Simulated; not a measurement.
InOF2: convergence with k mesh

The system is InOF2.

```
In F O
1.0
     3.15960   -2.60722    0.00000
     3.15960    2.60722    0.00000
    -0.55453    0.00000    3.92885
In F O
1 2 1
Direct
  0.99417 0.00583 0.00000
  0.87719 0.50960 0.87577
  0.49040 0.12281 0.12423
  0.14724 0.85276 0.50000
```

The cell comes from a database or a generator and needn't be the stable form of this composition.

| Quantity | Value |
| --- | --- |
| Program | unnamed code |
| Task | convergence study |
| Functional | PBE |
| Potentials or basis | built-in PAW |
| Cutoff | 420 eV (not typed: the program's choice for these potentials) |
| k mesh | 2 × 2 × 2 |
| Occupations | cold, width 0.1 eV |
| Spin | spin-orbit coupling, no magnetisation |

These are the settings of the first run; the series varies k mesh, with any setting tied to it.

Hardware: 2 threads of Arm Neoverse V1, with other jobs on the host.

Question: The values tried are 2 × 2 × 2, 3 × 3 × 3, 4 × 4 × 4, 5 × 5 × 5, 6 × 6 × 6, 8 × 8 × 8, 9 × 9 × 9, 11 × 11 × 11, loosest first. From which on does the energy stay within 1 meV/atom of the tightest run that finished?

Answer: From 4 × 4 × 4 on.

| k mesh | energy less the tightest run, at zero smearing (meV/atom) | pressure (GPa) | largest force (eV/Å) | SCF cycles | CPU time (s) | peak memory (GiB) |
| --- | --- | --- | --- | --- | --- | --- |
| 2 × 2 × 2 | -2.93 | -1.54 | 0.435 | 12 | 4.2 | 0.42 |
| 3 × 3 × 3 | 4.03 | -1.32 | 0.355 | 13 | 10 | 0.47 |
| 4 × 4 × 4 | 0.24 | -1.42 | 0.391 | 13 | 23 | 0.52 |
| 5 × 5 × 5 | -0.24 | -1.44 | 0.407 | 13 | 37 | 0.56 |
| 6 × 6 × 6 | 0.07 | -1.43 | 0.398 | 13 | 64 | 0.66 |
| 8 × 8 × 8 | 0.00 | -1.43 | 0.399 | 13 | 140 | 0.92 |
| 9 × 9 × 9 | 0.01 | -1.43 | 0.398 | 13 | 190 | 1.1 |
| 11 × 11 × 11 | 0.00 | -1.43 | 0.398 | 13 | 350 | 1.6 |

Against the tightest run, the pressure stays within 0.1 GPa from 4 × 4 × 4 on; the largest force stays within 0.005 eV/Å from 6 × 6 × 6 on. Meshes of other sizes hit other points, so gaps and Fermi surfaces needn't settle smoothly. The tightest run that finished is the yardstick and may itself not be fully converged.

Caveat, for the tightest run too: the pressure holds a Pulay correction of +0.6 GPa for the finite cutoff.
